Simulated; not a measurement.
The system is MnSe.

```xyz
2
Lattice="0.0000 2.9100 2.9100 2.9100 0.0000 2.9100 2.9100 2.9100 0.0000" Properties=species:S:1:pos:R:3 pbc="T T T"
Se    4.3650    4.3650    4.3650
Mn    0.0000    0.0000    0.0000
```

Base run:

| Item | Value |
| --- | --- |
| Program | unnamed code |
| Functional | PBEsol |
| Potentials or basis | all-electron LAPW, scalar-relativistic |
| Cutoff | 285 eV |
| Density cutoff | 1142 eV |
| Basis error allowed | 0.001 eV/atom |
| k mesh | 8 × 8 × 8 |
| Occupations | fermi-dirac, width 0.05 eV |
| Spin | collinear spin, ferromagnetic start |
| Starting moments | [0.0, 4.0] μB |

Its results: pressure -0.3 GPa; net moment 4.87 μB per cell; site moments Se +0.10; Mn +4.35 μB.

Problem. After a change of settings the same cell gave: pressure 6.2 GPa; net moment 5.00 μB per cell; site moments Se -0.02; Mn +4.68 μB. Which change was it?
A. functional from PBEsol to LDA
B. hubbard terms from none to Mn d U = 8 eV
C. potentials or basis from all-electron LAPW, scalar-relativistic to all-electron LAPW, non-relativistic
D. potentials or basis from all-electron LAPW, scalar-relativistic to all-electron LAPW, inner shells corrected to Dirac's equation

Solution. B.

Caveats: a cell with one magnetic atom can't hold antiferromagnetic order, which such compounds often take; the magnetic state may not be the lowest (some runs); U is the effective U less J, on atomic orbitals that reach past the spheres (some runs).

Not every run made on this cell is shown here.

Time and hardware: 10 timed runs behind this (inputs of 2 atoms) took 6.1 to 53 s of wall time each (median 23 s), on 2 threads of various AMD EPYC, Arm Neoverse and Intel Xeon processors. Among them: LDA band structure, 26 s; PBEsol band structure (5 runs), 6.1 to 53 s each. This isn't a like-for-like benchmark. The hosts were shared, and the program was a development build.
